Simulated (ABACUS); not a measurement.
**TiPbO3 under changes of volume**

One of the cells (12.505 Å³/atom); the others are scaled copies at fixed shape and fractional positions:

```
Pb Ti O
1.0
     3.96905    0.00000    0.00000
     0.00000    3.96905    0.00000
     0.00000    0.00000    3.96905
Pb Ti O
1 1 3
Direct
  0.00000 0.00000 0.00000
  0.50000 0.50000 0.50000
  0.00000 0.50000 0.50000
  0.50000 0.50000 0.00000
  0.50000 0.00000 0.50000
```

Measurements of this composition are mostly on another form, of space group No. 99.

| Quantity | Value |
| --- | --- |
| Program | ABACUS 3.10.1 |
| Functional | PBE |
| Potentials or basis | PseudoDojo NC SR 0.4.1 PBE standard |
| Cutoff | 1143 eV |
| Density cutoff | 4572 eV |
| Basis | plane waves |
| k mesh | 7 × 7 × 7 |
| Occupations | fermi-dirac, width 0.05 eV |
| Spin | no spin polarisation |

```tsv
volume (Å³/atom)	energy over the lowest point (meV/atom)	pressure (GPa)	gap on the mesh (eV)
11.755	?	?	?
12.005	9.68	7.0	1.84
12.255	1.86	3.0	1.86
12.505	0.00	-0.6	1.87
12.755	3.48	-3.9	1.88
13.005	11.76	-6.8	1.89
13.255	24.32	-9.4	1.89
```

What does the run at 11.755 Å³/atom give?

Energy over the lowest point 24.16 meV/atom; pressure 11.5 GPa; gap on the mesh 1.82 eV.

Worked out: A Birch-Murnaghan fit of order 3 (a polynomial in V^(-2/3)) to the other rows has its minimum at 12.46 Å³/atom with B0 = V·E''(V) = 174 GPa and B' = 4.5. It gives 24.16 meV/atom at 11.755 Å³/atom, against the run's 24.16, and -dE/dV = 11.6 GPa, against 11.5. A straight line through the other rows of the gap, of slope 0.507 eV per unit of ln V, extrapolates to 1.84 eV, against the run's 1.82.

Energies are extrapolated to zero smearing.

Cost: 7 timed runs behind this (PBE equation of state; inputs of 5 atoms) needed 35 to 46 s of wall time each (median 42 s), on 4 MPI ranks of Intel Xeon Platinum 8375C (Ice Lake). Launch command: `OMP_NUM_THREADS=1 mpirun -np 4 abacus > log`. The hosts were shared, so the times are rough.
